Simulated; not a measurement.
YBRh$_{3}$: settings compared

input.yaml:

```yaml
crystal:
  lattice:
    - [4.190518, 0.0, 0.0]
    - [0.0, 4.190518, 0.0]
    - [0.0, 0.0, 4.190518]
  atoms:
    - { symbol: "Y", position: [0.0, 0.0, 0.0] }
    - { symbol: Rh, position: [0.0, 0.5, 0.5] }
    - { symbol: Rh, position: [0.5, 0.0, 0.5] }
    - { symbol: Rh, position: [0.5, 0.5, 0.0] }
    - { symbol: B, position: [0.5, 0.5, 0.5] }
  symmetry: { tolerance: 0.0003 }
kpoints:
  mp_grid: { grid: [4, 4, 4], shift: [0, 0, 0] }
magnetization:
  spin_polarized: false
scf:
  occupations: { method: fermi_dirac }
hamiltonian:
  pseudopotentials: { kind: paw }
  xc: r2scan
basis:
  ecutwfc: 500
output:
  forces: true
  stress: true
  eigenvalues: true
```

The command:

```bash
dft run input.yaml --threads 1 --pin off --max-ram 2560MiB --backend cpu --events-out ev --progress --plain --runs-dir out
```

Origin of the cell: a database entry, scaled a little.

The smearing width isn't typed, so it takes its default of 0.1 eV.

Output of this run (shortened):

```
Pseudopotentials: kind: paw
Pseudopotential: Y, paw, valence charge 11, recommended cutoff 500 eV (meta_gga), Y.paw
Pseudopotential: Rh, paw, valence charge 17, recommended cutoff 500 eV (meta_gga), Rh.paw
Pseudopotential: B, paw, valence charge 3, recommended cutoff 500 eV (meta_gga), B.paw
Functional definition: r2SCAN
  exchange = r2scan_x(k0 = k0, k1 = k1, a1 = a1)
  correlation = r2scan_c
Crystal: 5 atoms, lattice volume = 73.587 Å³
Basis set: ecut = 500 eV, 1863 PW (Γ), exchange–correlation on 128×128×128 points (64 copies of the dense FFT grid, shifted against one another)
Bands: 39, of which v1, the nominal top of the filled ones, is band 33 counted from 1 (32 counted from 0)
Symmetry: 48 space group operations
[… 11 lines left out …]
Initial density: superposition of atomic densities (neutral atoms: chi_scale 0, normalization atom), corrected by the library's trained network
Functional: x = r2scan, c = r2scan; τ floored in thin density (d = 2e-4 eV/Å³)
SCF iter   1: F=—  HF=-23266.299192 eV  Δρ=1.39e-2  dr2=2.13e-1  dr2_τ=1.26e-1
SCF iter   2: F=—  HF=-23266.341574 eV  Δρ=6.77e-3  dr2=4.27e-2  dr2_τ=4.70e-3  defer=1
SCF iter   3: F=—  HF=-23266.337772 eV  Δρ=2.70e-3  dr2=7.70e-3  dr2_τ=2.91e-4  defer=1
SCF iter   4: F=—  HF=-23266.336860 eV  Δρ=6.41e-4  dr2=4.38e-4  dr2_τ=1.89e-5  defer=1
SCF iter   5: F=—  HF=-23266.336924 eV  Δρ=1.54e-4  dr2=1.07e-5  dr2_τ=1.37e-6  defer=1
SCF iter   6: F=—  HF=-23266.336938 eV  Δρ=3.92e-5  dr2=9.55e-7  dr2_τ=4.90e-8  defer=1
SCF iter   7: F=—  HF=-23266.336939 eV  Δρ=1.26e-5  dr2=1.14e-7  dr2_τ=4.32e-9
SCF iter   8: F=-23266.336939 eV  HF=-23266.336939 eV  Δρ=3.80e-6  dr2=1.28e-8  dr2_τ=4.73e-10
SCF 1 converged in 8 iterations: F = -23266.336939 eV  dr2 = 1.28e-8
SCF converged after 8 iterations
Free energy (F): -23266.336939 eV
Harris-Foulkes:  -23266.336939 eV  (|F-HF|=8.15e-10)
Internal energy: -23266.263297 eV  (E = F + TS)
E sigma→0 (E₀):  -23266.300118 eV
Entropy (-TS):   -0.073642 eV (-14.728 meV/atom)
Fermi energy:    17.272396 eV
--- Per-component energies (eV) ---
  E_band       = -540.171016
  E_kinetic    = 2078.630694
  E_local      = -6312.552477  (includes V_loc(G=0)·N_el)
  E_nonlocal   = 1129.764494
  E_hartree    = 2287.948309
  E_xc         = -852.134656
  E_vxc        = -1210.334583  (∫ρ·V_xc dr)
  E_paw        = -13736.658729  (= ΣΔE_a)
  E_vpaw       = -880.491690  (= ΣTr[D̂ρ^β])
  E_aug_tail   = 0.001918  (compensation charges beyond the density's cutoff)
  E_vtau       = 78.911009  (kinetic-family band-sum trace: ∫τ·v_τ [+ j·A + Jᵃ·Aᵃ] dr)
  E_ewald      = -7859.980577
  E_core_change = -1.282274  (= ΣΔE_core)
  E_smearing   = -0.073642  (= −TS)
  Σ components = -23266.336939   (vs F -23266.336939, Δ=0.00e0)
--- Forces (eV/Å), atoms counted from 1 ---
  atom   1  Y     -0.000000     0.000000    -0.000000
  atom   2  Rh     0.000000     0.000000     0.000000
  atom   3  Rh     0.000000    -0.000000     0.000000
  atom   4  Rh     0.000000    -0.000000     0.000000
  atom   5  B     -0.000000     0.000000     0.000000
  max |Σ_I F_I| component: 0.0 eV/Å
--- Stress (GPa, compression-positive) ---
       -2.122771       0.000000      -0.000000
        0.000000      -2.122771       0.000000
        0.000000       0.000000      -2.122771
  P = ⅓ Tr σ = -2.1228 GPa (-21.228 kbar)
```

The same input was run again with these changes:

1. `scf.n_extra_bands` default → 8; `scf.occupations.method` fermi_dirac → tetrahedron
2. `scf.mixing.preconditioner` default → none; `kpoints.mp_grid.grid` [4, 4, 4] → [2, 2, 2]
3. `scf.convergence.dr2_threshold` default → 1.0e-05
4. `crystal.atoms[0].symbol` "Y" → Xx; `scf.max_iter` default → 80

```csv
run,end,SCF iterations,P (GPa),max force component (eV/Å),moment (μB),ΔE(σ→0) (meV/atom)
base,converged,8,-2.12,0.000,–,0
1,converged,8,-2.22,0.000,–,1.88
2,converged,8,-1.26,0.000,–,131.80
3,converged,6,-2.12,0.000,–,0.00
4,input refused,0,–,–,–,–
```

Energies are compared only where functional, datasets, charge and starting cell are the same.

Not properties of the system: run 2 (too coarse or loose: `kpoints.mp_grid.grid` = [2, 2, 2]).

Caveats of the base run: no moments, though an odd count or open d shells may carry them; the k mesh is coarse if the cell is a metal.

Run 1: forces and stress under tetrahedra may miss the slope of the energy.
Run 3: the SCF threshold is loose for forces.

Time of the base run: 3.6 s of wall time on 1 CPU thread(s) of a shared host, from the program's own first density.
